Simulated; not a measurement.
Runs of the program on SiO2. The structure is trigonal, space group P3_221 (No. 154). Conventional cell: a = 4.917 Å, b = 4.917 Å, c = 5.432 Å, α = 90.00°, β = 90.00°, γ = 120.00°. Si (site symmetry 2) has 4 O at 1.61 to 1.62 Å as nearest neighbours. O (site symmetry 1) has 2 Si at 1.61 to 1.62 Å as nearest neighbours. The cell comes from a database or a generator and needn't be the stable form of this composition.

| task | level | cell | k mesh | cutoff (eV) | points for each segment of the path | mesh quality | gap on the mesh (eV) | pressure (GPa) | largest force (eV/Å) |
| --- | --- | --- | --- | --- | --- | --- | --- | --- | --- |
| band structure | LDA | as given | 6 × 6 × 5 | 420 | 10 | not flagged | 5.71 | -1.9 | 0.06 |
| single point | PBE | as given | 6 × 6 × 5 | 250 | - | not flagged | 5.74 | 8.3 | 0.52 |
| single point | PBE | as given | 3 × 3 × 2 | 420 | - | coarse | 5.95 | 5.6 | (a) |
| band structure | r2SCAN | as given | 6 × 6 × 5 | 500 | 10 | not flagged | 6.60 | 0.1 | 0.03 |
| relaxation of cell and atoms | PBEsol+D3(BJ) | relaxed | 6 × 6 × 5 | 420 | - | not flagged | (b) | 0.0 | - |

Alike in all rows: potentials or basis built-in PAW; no spin polarisation; smearing fermi-dirac 0.05 eV.

Problem. Estimate the missing entries.

Solution. (a) 0.28; (b) 5.82.

Caveats: some runs use coarse meshes; the PAW data sets come from PBE, with cores solved anew for the run's functional, which leaves a small shift of forces and pressure (some runs); odd divisions of the mesh miss points on the zone boundary, where band edges often lie, so the gap on the mesh can be too wide (some runs); the pressure holds a Pulay correction of +72.4 GPa for the finite cutoff (some runs); the cutoff lies under the one recommended for these potentials (some runs); the plane-wave basis is chosen anew once the cell has moved, so the energies of steps on either side of that aren't comparable (some runs).

A k mesh can miss the band edges.

Wall times with 9 atoms in the input: PBE single point (2 runs), 0.75 to 1.4 s each; LDA band structure, 18 s; r2SCAN band structure, 23 s; PBEsol+D3(BJ) cell relaxation, 28 s. They ran on 4 threads of Arm Neoverse V1. Launch command: `dft run input.yaml --threads 4 --pin off --max-ram 11264MiB --backend cpu --events-out ev --progress --plain --runs-dir out`. Each time covers all that its run computed. The hosts were shared, so the times are rough. The program was a development build.
